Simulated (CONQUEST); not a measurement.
# MgTe (P6_3/mmc) in CONQUEST: equation of state

How stiff is MgTe in PBEsol, and what volume does it want? The cell is scaled to several volumes.

Everything below comes from runs of CONQUEST 1.3. Logs are shortened: lines on timing, memory, paths and dates and some standing lists are left out, and cuts for length are marked.

## Step 1: The crystal as given

Symmetry: P6_3/mmc, No. 194, hexagonal system. The conventional cell has a = 4.214 Å, b = 4.214 Å, c = 6.862 Å, α = 90.00°, β = 90.00°, γ = 120.00°. Around Te (site symmetry -6m2) lie 6 Mg at 2.98 Å. Mg (site symmetry -3m) has 6 Te at 2.98 Å as nearest neighbours.

The cell comes from a database or a generator and needn't be the stable form of this composition.

## Step 2: Equation of state, PBEsol, 24.80 Å³/atom (volume scaled by 0.94)

Contents of Conquest_input:

```
IO.Title MgTe
IO.Coordinates coords.dat
IO.FractionalAtomicCoords T
IO.Iprint 2
IO.Iprint_init 1
General.NumberOfSpecies 2
General.PseudopotentialType hamann
AtomMove.TypeOfRun static
AtomMove.FullStress T
Grid.PointsAlongX 40
Grid.PointsAlongY 64
Grid.PointsAlongZ 72
DM.SolutionMethod diagon
Diag.MPMesh T
Diag.GammaCentred T
Diag.MPMeshX 6
Diag.MPMeshY 4
Diag.MPMeshZ 4
Diag.kT 0.00183747
minE.SCTolerance 1e-6
SC.MaxIters 100
IO.AtomChargeOutput T
%block ChemicalSpeciesLabel
1 127.600 Te
2 24.310 Mg
%endblock
```

Contents of coords.dat:

```
    7.8012884738     0.0000000000     0.0000000000
    0.0000000000    12.7027945225     0.0000000000
    0.0000000000     0.0000000000    13.5122280007
8
  0.0000000000   0.7500000000   0.3333333330 1 T T T
  0.5000000000   0.7500000000   0.8333333330 1 T T T
  0.0000000000   0.2500000000   0.6666666670 1 T T T
  0.5000000000   0.2500000000   0.1666666670 1 T T T
  0.0000000000   0.0000000000   0.0000000000 2 T T T
  0.5000000000   0.0000000000   0.5000000000 2 T T T
  0.0000000000   0.5000000000   0.0000000000 2 T T T
  0.5000000000   0.5000000000   0.5000000000 2 T T T
```

Potentials or basis: PseudoDojo NC PBEsol, DZP, grid of 40 × 64 × 72 points.

Run with:

```
OMP_NUM_THREADS=1 Conquest
```

The log of the run:

```text
Simulation cell dimensions:     7.8013 a0 x    12.7028 a0 x    13.5122 a0

      Atomic coordinates (a0)
         Atom         X         Y         Z  Species
            1    0.0000    9.5271    4.5041        1
            2    3.9006    9.5271   11.2602        1
            3    0.0000    3.1757    9.0082        1
            4    3.9006    3.1757    2.2520        1
            5    0.0000    0.0000    0.0000        2
            6    3.9006    0.0000    6.7561        2
            7    0.0000    6.3514    0.0000        2
            8    3.9006    6.3514    6.7561        2

         Monkhorst-Pack mesh:   6 x   4 x   4 gamma-centred
        This calculation includes non-local pseudopotentials,
         with a maximum core radius of      9.03060065

    Job title: MgTe
    Job to be run: static calculation

[... 5 lines left out ...]
      Using Fermi-Dirac smearing

    Integration grid size:     40 x   64 x   72

    Integration grid spacing:  0.195 a0 x 0.198 a0 x 0.188 a0

    Number of species:  2
    --------------------------------------------------------
    |   #  mass (au)  Charge (e)  SF Rad (a0)  NSF  Label  |
    --------------------------------------------------------
    |   1    127.600      16.000        7.145   18  Te     |
    |   2     24.310      10.000        9.329    9  Mg     |
    --------------------------------------------------------
          SCF tolerance:                 0.00000100
          SCF iterations:               100

    LibXC version:  6. 2. 2
    Using the GGA functional Perdew, Burke & Ernzerhof SOL
    Using the GGA functional Perdew, Burke & Ernzerhof SOL

           radial cut-off to be used is taken to be max PAO cut-off radius for this species:    6.869827

           greatest ang. mom. for making density from PAOs:  2

           radial cut-off to be used is taken to be max PAO cut-off radius for this species:    9.030601

           greatest ang. mom. for making density from PAOs:  1
    Minimum blocs/proc is     2880. Maximum blocs/proc is     2880
    set_atom_dens: In set_atomic_density, electrons :     104.000000000000
 matrix_size & matrix_size_padH =          108         108

    Screened ion int: energy:    -492.156550202788 Ha

    new_SC_potl: Starting.  Tolerance:  0.10000E-05

    PulayMixSC: Starting Pulay mixing, A_up =  0.500 A_dn =  0.500
    PulayMixSC: Spin non-polarised calculation.
          Harris-Foulkes Energy            :      -656.099941412157023 Ha
          GroundState Energy (E-(1/2)TS)   :      -656.099941425672910 Ha
          Free Energy (E-TS)               :      -656.099941439188683 Ha
          DFT Total Energy                 :      -656.054071410398819 Ha
          Total number of electrons        :       104.000000000003908
    PulayMixSC: Pulay iteration     1 residual:              0.96061E-03
          Harris-Foulkes Energy            :      -656.071342310267937 Ha
          GroundState Energy (E-(1/2)TS)   :      -656.071342657870218 Ha
          Free Energy (E-TS)               :      -656.071343005472499 Ha
          DFT Total Energy                 :      -656.067801540770006 Ha
          Total number of electrons        :       104.000056244106887
    PulayMixSC: Pulay iteration     2 residual:              0.34976E-03
          Harris-Foulkes Energy            :      -656.068556703645527 Ha
          GroundState Energy (E-(1/2)TS)   :      -656.068557588103999 Ha
          Free Energy (E-TS)               :      -656.068558472562358 Ha
          DFT Total Energy                 :      -656.068455107706200 Ha
          Total number of electrons        :       104.000095994517054
    PulayMixSC: Pulay iteration     3 residual:              0.89329E-04
          Harris-Foulkes Energy            :      -656.068476817263445 Ha
          GroundState Energy (E-(1/2)TS)   :      -656.068477700290941 Ha
          Free Energy (E-TS)               :      -656.068478583318438 Ha
          DFT Total Energy                 :      -656.068475336732376 Ha
          Total number of electrons        :       104.000111097617136
    PulayMixSC: Pulay iteration     4 residual:              0.19579E-04
          Harris-Foulkes Energy            :      -656.068475796408165 Ha
          GroundState Energy (E-(1/2)TS)   :      -656.068476685930818 Ha
          Free Energy (E-TS)               :      -656.068477575453358 Ha
          DFT Total Energy                 :      -656.068475780905601 Ha
          Total number of electrons        :       104.000113089855503
    PulayMixSC: Pulay iteration     5 residual:              0.63379E-06
    PulayMixSC: Reached SCF tolerance of  0.63379E-06 after      5 iterations
      | Number of electrons      =       104.000113
      |* band energy as 2Tr[K.H] =      -138.021387375027757 Ha
      |  screened ion-ion energy =      -492.156550202787571 Ha
      |  Ha correction           =         2.006329137155955 Ha
      |  XC correction           =       -27.896842609558458 Ha
      | GS Energy as E-(1/2)TS   =      -656.068476685930818 Ha
      | Free Energy as E-TS      =      -656.068477575453358 Ha
      |* Harris-Foulkes energy   =      -656.068475796408165 Ha
      |* DFT total energy        =      -656.068475780905601 Ha
      |  estimated accuracy      =        -0.000000015502565 Ha

    force: Forces on atoms (Ha/a0)
    force:  Atom   X              Y              Z
    force:     1  -0.0000000000  -0.0000000000   0.0000387452
    force:     2  -0.0000000000  -0.0000000000   0.0000387452
    force:     3   0.0000000000   0.0000000000  -0.0000387452
    force:     4  -0.0000000000   0.0000000000  -0.0000387452
    force:     5  -0.0000000000   0.0000000000   0.0000000000
    force:     6  -0.0000000000   0.0000000000  -0.0000000000
    force:     7  -0.0000000000  -0.0000000000  -0.0000000000
    force:     8  -0.0000000000  -0.0000000000  -0.0000000000

    force: Maximum force :        0.00003875(Ha/a0) on atom         1 in z direction
    force: Force Residual:        0.00002740 Ha/a0
    force: Total stress:         -4.03112612     0.00000000     0.00000000 GPa
                             0.00000000    -4.61471157     0.00000000
                             0.00000000     0.00000000    -3.92300565
    force: Average pressure:      4.18961445 GPa

    force: Finished force
    get_E_and_F: Change in energy during last step of electronic optimisation:  0.10209E-05

    BIBLIOGRAPHY: Please consider citing the following references in the conquest.bib file

    CONQUEST:         Bowler2002pt, Miyazaki2004, Nakata2020
    Basis:            Bowler2019
    DM:               Bowler:2006xr
    Pseudopotentials: Hamann2013, Bowler2019
    XC references from LibXC:
```

Run time: 2.2 min. Hardware: 1 thread of AMD EPYC 7R43 (Zen 3), shared host; peak memory 1.2 GiB.

What came out:

```
Free energy            : -17852.5327 eV
Pressure               : 4.2 GPa
Band gap on the k mesh : 0.65 eV
Mulliken charges       : Te -0.48; Mg +0.48 e
```

Caveat: Mulliken charges move with the basis; spin-orbit coupling is left out, which moves the levels of the heavy elements; the basis of atomic orbitals isn't converged, which shifts pressures, moduli and gaps.

## Step 3: Equation of state, PBEsol, 25.33 Å³/atom (volume scaled by 0.96)

Conquest_input is that of step 2.

Edit coords.dat of step 2 so:

```diff
@@ -1,4 +1,4 @@
-    7.8012884738     0.0000000000     0.0000000000
-    0.0000000000    12.7027945225     0.0000000000
-    0.0000000000     0.0000000000    13.5122280007
+    7.8562289351     0.0000000000     0.0000000000
+    0.0000000000    12.7922537695     0.0000000000
+    0.0000000000     0.0000000000    13.6073876712
 8
```

Potentials or basis: PseudoDojo NC PBEsol, DZP, grid of 40 × 64 × 72 points.

Run with:

```
OMP_NUM_THREADS=1 Conquest
```

Wall time 2.4 min (1 thread of AMD EPYC 7R43 (Zen 3), shared host); peak memory 1.2 GiB.

The run converged. Its results:

| Property | Result |
| --- | --- |
| Free energy | -17852.6239 eV |
| Pressure | 2.8 GPa |
| Band gap on the k mesh | 0.66 eV |
| Mulliken charges | Te -0.48; Mg +0.48 e |

Caveat: Mulliken charges move with the basis; spin-orbit coupling is left out, which moves the levels of the heavy elements; the basis of atomic orbitals isn't converged, which shifts pressures, moduli and gaps.

## Step 4: Equation of state, PBEsol, 25.86 Å³/atom (volume scaled by 0.98)

Conquest_input is that of step 3.

Edit coords.dat of step 3 so:

```diff
@@ -1,4 +1,4 @@
-    7.8562289351     0.0000000000     0.0000000000
-    0.0000000000    12.7922537695     0.0000000000
-    0.0000000000     0.0000000000    13.6073876712
+    7.9104115363     0.0000000000     0.0000000000
+    0.0000000000    12.8804789971     0.0000000000
+    0.0000000000     0.0000000000    13.7012346897
 8
```

Run with:

```
OMP_NUM_THREADS=1 Conquest
```

Wall time 1.9 min (1 thread of AMD EPYC 7R43 (Zen 3), shared host); peak memory 1.2 GiB.

Results (log left out):

* Free energy: -17852.6825 eV
* Pressure: 1.7 GPa
* Band gap on the k mesh: 0.66 eV
* Mulliken charges: Te -0.48; Mg +0.48 e

Caveat: Mulliken charges move with the basis; spin-orbit coupling is left out, which moves the levels of the heavy elements; the basis of atomic orbitals isn't converged, which shifts pressures, moduli and gaps.

## Step 5: Equation of state, PBEsol, 26.39 Å³/atom

Conquest_input is that of step 4.

Edit coords.dat of step 4 so:

```diff
@@ -1,4 +1,4 @@
-    7.9104115363     0.0000000000     0.0000000000
-    0.0000000000    12.8804789971     0.0000000000
-    0.0000000000     0.0000000000    13.7012346897
+    7.9638618844     0.0000000000     0.0000000000
+    0.0000000000    12.9675119008     0.0000000000
+    0.0000000000     0.0000000000    13.7938134081
 8
```

Run with:

```
OMP_NUM_THREADS=1 Conquest
```

Wall time 96 s (1 thread of AMD EPYC 7R43 (Zen 3), shared host); peak memory 1.2 GiB.

It converged, with:

| Property | Result |
| --- | --- |
| Free energy | -17852.7132 eV |
| Pressure | 0.7 GPa |
| Largest force | 0.004 eV/Å |
| Band gap on the k mesh | 0.66 eV |
| Mulliken charges | Te -0.48; Mg +0.48 e |

Caveat: Mulliken charges move with the basis; spin-orbit coupling is left out, which moves the levels of the heavy elements; the basis of atomic orbitals isn't converged, which shifts pressures, moduli and gaps.

## Step 6: Equation of state, PBEsol, 26.91 Å³/atom (volume scaled by 1.02)

Conquest_input is that of step 5.

Edit coords.dat of step 5 so:

```diff
@@ -1,4 +1,4 @@
-    7.9638618844     0.0000000000     0.0000000000
-    0.0000000000    12.9675119008     0.0000000000
-    0.0000000000     0.0000000000    13.7938134081
+    8.0166042286     0.0000000000     0.0000000000
+    0.0000000000    13.0533919658     0.0000000000
+    0.0000000000     0.0000000000    13.8851658280
 8
```

Potentials or basis: PseudoDojo NC PBEsol, DZP, grid of 40 × 64 × 72 points.

Run with:

```
OMP_NUM_THREADS=1 Conquest
```

Run time: 1.9 min. Hardware: 1 thread of AMD EPYC 7R43 (Zen 3), shared host; peak memory 1.1 GiB.

It converged, with:

| Property | Result |
| --- | --- |
| Free energy | -17852.7185 eV |
| Pressure | -0.3 GPa |
| Band gap on the k mesh | 0.66 eV |
| Mulliken charges | Te -0.47; Mg +0.47 e |

Caveat: Mulliken charges move with the basis; spin-orbit coupling is left out, which moves the levels of the heavy elements; the basis of atomic orbitals isn't converged, which shifts pressures, moduli and gaps.

## Step 7: Equation of state, PBEsol, 27.44 Å³/atom (volume scaled by 1.04)

Conquest_input is that of step 6.

Edit coords.dat of step 6 so:

```diff
@@ -1,4 +1,4 @@
-    8.0166042286     0.0000000000     0.0000000000
-    0.0000000000    13.0533919658     0.0000000000
-    0.0000000000     0.0000000000    13.8851658280
+    8.0686615590     0.0000000000     0.0000000000
+    0.0000000000    13.1381566265     0.0000000000
+    0.0000000000     0.0000000000    13.9753317689
 8
```

Run with:

```
OMP_NUM_THREADS=1 Conquest
```

Run time: 1.8 min. Hardware: 1 thread of AMD EPYC 7R43 (Zen 3), shared host; peak memory 1.1 GiB.

Results (log left out):

| Property | Result |
| --- | --- |
| Free energy | -17852.6981 eV |
| Pressure | -1.3 GPa |
| Band gap on the k mesh | 0.67 eV |
| Mulliken charges | Te -0.47; Mg +0.47 e |

Caveat: Mulliken charges move with the basis; spin-orbit coupling is left out, which moves the levels of the heavy elements; the basis of atomic orbitals isn't converged, which shifts pressures, moduli and gaps.

## Step 8: Equation of state, PBEsol, 27.97 Å³/atom (volume scaled by 1.06)

Conquest_input is that of step 7.

Edit coords.dat of step 7 so:

```diff
@@ -1,4 +1,4 @@
-    8.0686615590     0.0000000000     0.0000000000
-    0.0000000000    13.1381566265     0.0000000000
-    0.0000000000     0.0000000000    13.9753317689
+    8.1200556934     0.0000000000     0.0000000000
+    0.0000000000    13.2218414090     0.0000000000
+    0.0000000000     0.0000000000    14.0643490210
 8
```

Run with:

```
OMP_NUM_THREADS=1 Conquest
```

Wall time 1.8 min (1 thread of AMD EPYC 7R43 (Zen 3), shared host); peak memory 1.1 GiB.

Results (log left out):

```yaml
Free_energy: -17852.6544 eV
Pressure: -2.0 GPa
Band_gap_on_the_k_mesh: 0.66 eV
Mulliken_charges: Te -0.47; Mg +0.47 e
```

Caveat: Mulliken charges move with the basis; spin-orbit coupling is left out, which moves the levels of the heavy elements; the basis of atomic orbitals isn't converged, which shifts pressures, moduli and gaps.

## Step 9: Equation of state, PBEsol

Potentials or basis: PseudoDojo NC PBEsol, DZP, grid of 40 × 64 × 72 points.

No new run: the results of the series are fitted here.

Results:

```
Equilibrium volume                        : 26.74 Å³/atom
Bulk modulus at fixed shape and positions : 49 GPa
Pressure derivative of the bulk modulus   : 2.7 (rough: it moves with the points fitted)
```

Energy against volume, from the lowest point:
```tsv
volume (Å³/atom)	energy (meV/atom)
24.803	23.22
25.331	11.83
25.859	4.50
26.386	0.67
26.914	0.00
27.442	2.55
27.969	8.01
```

Caveat: the fit is doubtful: noisy points or a state that changes with volume; the DZP basis gives volumes some 2 % larger than converged bases do, and moduli off by several per cent; the cell was scaled at fixed shape and fractional positions, which overstates the stiffness of a crystal with free parameters, most of all of layers and chains; the basis of atomic orbitals isn't converged, which shifts pressures, moduli and gaps. Spin-orbit coupling is left out, which matters for the levels of Te.
